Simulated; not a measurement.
K₂NaAsBr₆: pressure against volume

K₂NaAsBr₆, Fm-3m, a = 11.100 Å. The structure is a Materials Project entry; whether it is the stable form wasn't checked. The program: PBE, PAW, 420 eV, Γ-centred 4×4×4 mesh on 10 atoms, Gaussian smearing 0.02 eV; no spin polarisation. Shape and atoms are relaxed at each volume; pressure is positive in compression.

```tsv
V (Å³/atom)	P (GPa)
30.087	2.93
31.112	1.98
32.138	1.19
33.164	0.54
34.189	0.01
35.215	-0.43
36.241	?
37.608	-1.20
```

Q: Take V0 = 34.189 Å³/atom, count pressures from its P0 = 0.01 GPa, fit the third-order Birch–Murnaghan form to the other rows, and predict the missing pressure.

A: With the Eulerian strain f = ½[(V0/V)^(2/3) − 1] and y = (P − P0)/[3f(1 + 2f)^(5/2)], the form is the line y = B0 + 1.5 B0 (B0′ − 4) f. Rows (f, y): 0.04447, 17.69; 0.03245, 17.29; 0.02105, 16.86; 0.01025, 16.38; -0.00976, 15.79; -0.03078, 15.36. Means f = 0.01128, y = 16.562; Σ(Δf)² = 0.003858, ΣΔfΔy = 0.1227; the slope is their ratio. y = 16.20 + 31.82 f GPa, so B0 = 16.2 GPa and B0′ = 4 + 2 × (31.82)/(3 × 16.20) = 5.31. At V = 36.241, f = -0.01906, y = 15.594 and P = -0.80 GPa. The run gave -0.80 GPa, the same to the digits shown.

Cost: 8 runs of about 8.6 core-minutes in all, on AMD EPYC (Zen 3) (shared hosts).